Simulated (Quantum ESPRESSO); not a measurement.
# TaRu under changes of volume

One of the cells (16.122 Å³/atom); the others are scaled copies at fixed shape and fractional positions:

```
CELL_PARAMETERS angstrom
1.65412 -2.34161 0.00000
1.65412 2.34161 0.00000
0.00000 0.00000 4.16242
ATOMIC_POSITIONS crystal
Ta 0.50000 0.50000 0.50000
Ru 0.00000 0.00000 0.00000
```

The cell comes from a database or a generator and needn't be the stable form of this composition.

- Program: Quantum ESPRESSO 7.5
- Functional: LDA
- Potentials or basis: GBRV 1.5 LDA
- Cutoff: 762 eV
- Density cutoff: 6095 eV
- k mesh: 10 × 10 × 7
- Occupations: fermi-dirac, width 0.05 eV
- Spin: no spin polarisation

```tsv
volume (Å³/atom)	energy over the lowest point (meV/atom)	pressure (GPa)
15.155	0.00	1.3
15.477	3.19	-4.4
15.800	17.27	-9.5
16.122	?	?
16.445	73.49	-18.1
16.767	113.68	-21.7
17.090	160.79	-25.0
```

What does the run at 16.122 Å³/atom give?

Energy over the lowest point 41.05 meV/atom; pressure -14.0 GPa.

Worked out: A Birch-Murnaghan fit of order 3 (a polynomial in V^(-2/3)) to the other rows has its minimum at 15.23 Å³/atom with B0 = V·E''(V) = 279 GPa and B' = 4.4 at fixed shape and positions, which overstates the stiffness. It gives 41.02 meV/atom at 16.122 Å³/atom, against the run's 41.05, and -dE/dV = -14.0 GPa, against -14.0.

Energies are extrapolated to zero smearing.

Timing: 7 timed runs behind this (LDA single point; inputs of 2 atoms) took 24 to 35 s of wall time each (median 25 s), on 2 MPI ranks of Arm Neoverse V2. Launch command: `OMP_NUM_THREADS=1 mpirun -n 2 pw.x -nk 2 -in pw.in > pw.out`. The hosts were shared with other jobs, which can slow a run.
